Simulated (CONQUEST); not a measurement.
Crystal: GeRh.

```
Rh Ge
1.0
     4.90839    0.00000    0.00000
     0.00000    4.90839    0.00000
     0.00000    0.00000    4.90839
Rh Ge
4 4
Direct
  0.11779 0.11779 0.88221
  0.61779 0.88221 0.61779
  0.88221 0.38221 0.38221
  0.38221 0.61779 0.11779
  0.83372 0.83372 0.16628
  0.33372 0.16628 0.33372
  0.16628 0.66628 0.66628
  0.66628 0.33372 0.83372
```

The cell is a database's computed one.

- Program: CONQUEST 1.3
- Task: single point
- Functional: PBE
- Potentials or basis: PseudoDojo NC PBE, DZP, grid cutoff 120 Ha
- k mesh: 6 × 6 × 6
- Occupations: fermi-dirac, width 0.05 eV
- Spin: no spin polarisation

On this cell: pressure 8.9 GPa; largest force 0.454 eV/Å; band gap on the k mesh none (metal or under the smearing width).

The same run follows on a disturbed copy (atoms moved at random, drawn with an rms of 0.05 Å):

```
Rh Ge
1.0
     4.90839    0.00000    0.00000
     0.00000    4.90839    0.00000
     0.00000    0.00000    4.90839
Rh Ge
4 4
Direct
  0.12949 0.11984 0.87844
  0.61191 0.88162 0.61754
  0.87668 0.37995 0.37912
  0.38651 0.61363 0.11377
  0.84085 0.84136 0.15761
  0.33926 0.15815 0.32397
  0.16646 0.67441 0.66727
  0.66757 0.33700 0.83059
```

**Question.** What changes?

**Answer.** The energy (extrapolated to zero smearing) moves by +10.5 meV/atom; pressure 8.9 GPa; largest force 1.170 eV/Å; band gap on the k mesh none (metal or under the smearing width).

Forces on the atoms (eV/Å):
```
Rh  -0.283  0.637 -0.467
Rh   1.024 -0.206  0.060
Rh   0.390  0.032 -0.262
Rh  -0.314  0.551  0.542
Ge  -0.349 -0.377  0.438
Ge  -0.118  0.420  0.365
Ge  -0.500 -0.882 -0.582
Ge   0.191 -0.157 -0.099
```

Stress tensor (GPa, compression positive):
```
 8.64  0.02 -0.32
 0.02  8.70 -0.14
-0.32 -0.14  9.44
```

Caveats: the basis of atomic orbitals isn't converged, which shifts pressures, moduli and gaps.

Cost: of two timed runs behind this (PBE single point), the shorter needed 4.4 min of wall time and the longer 6.7 min, on one thread of AMD EPYC 7B13 (Zen 3). Launch command: `OMP_NUM_THREADS=1 Conquest`. The hosts were shared with other jobs.
